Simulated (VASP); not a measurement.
Wanted: the native input for a VASP 6.6.1 run.

```yaml
Task: single point
Functional: PBEsol
Potentials_or_basis: VASP PAW PBE potentials, release 64 (Sn_d, S)
Cutoff: 520 eV
k_mesh: 4 × 4 × 4
Occupations: gaussian, width 0.02 eV
Spin: non-collinear spin, zero start, spin-orbit coupling
Further_INCAR_settings: ALGO = Normal; EDIFF = 1e-06; NBANDS = 126
```

The structure of SnS2 lies in POSCAR:

```
SnS2
1.0
    0.0000000000      5.1783100000      5.1783100000
    5.1783100000      0.0000000000      5.1783100000
    5.1783100000      5.1783100000      0.0000000000
Sn S
4 8
Direct
    0.1250000000      0.6250000000      0.6250000000
    0.6250000000      0.1250000000      0.6250000000
    0.6250000000      0.6250000000      0.1250000000
    0.6250000000      0.6250000000      0.6250000000
    0.8700600000      0.3766500000      0.3766500000
    0.3766500000      0.8700600000      0.3766500000
    0.3766500000      0.3766500000      0.8700600000
    0.3766500000      0.3766500000      0.3766500000
    0.3799400000      0.8733500000      0.8733500000
    0.8733500000      0.3799400000      0.8733500000
    0.8733500000      0.8733500000      0.3799400000
    0.8733500000      0.8733500000      0.8733500000
```

Measurements of this composition are mostly on another form, of space group No. 164.

These files were run (other wordings do the same):

INCAR

```
SYSTEM = SnS2
PREC = Accurate ; ENCUT = 520
EDIFF = 1E-6 ; ISMEAR = 0
SIGMA = 0.02 ; LREAL = .False.
LASPH = .True. ; NELM = 80
ALGO = Normal ; ISIF = 2
LWAVE = .False. ; LCHARG = .False.
MAGMOM = 0 0 0 0 0 0 0 0 0 0 0 0 0 0 0 0 0 0 0 0 0 0 0 0 0 0 0 0 0 0 0 0 0 0 0 0 ; LORBIT = 11
LSORBIT = .True. ; GGA_COMPAT = .False.
GGA = PS ; NBANDS = 126
```

KPOINTS

```
regular mesh
0
Gamma
  4 4 4
  0 0 0
```

Potentials or basis: VASP PAW PBE potentials, release 64 (Sn_d, S).

Launch:

```console
$ cat potpaw_PBE.64/Sn_d/POTCAR potpaw_PBE.64/S/POTCAR > POTCAR
$ mpirun -np 1 vasp_ncl > vasp.out
```

Results of the run:

* Pressure: 0.0 GPa
* Net moment: 0.00 μB per cell
* Valence electrons inside the program's atomic spheres: Sn 12.22; S 3.67

Caveat: the PAW data sets were made with another functional, which shifts forces and pressure a little.

Wall time 14 min on 1 thread of Intel(R) Xeon(R) 6975P-C (Granite Rapids) (shared host), peak memory 1.3 GiB.
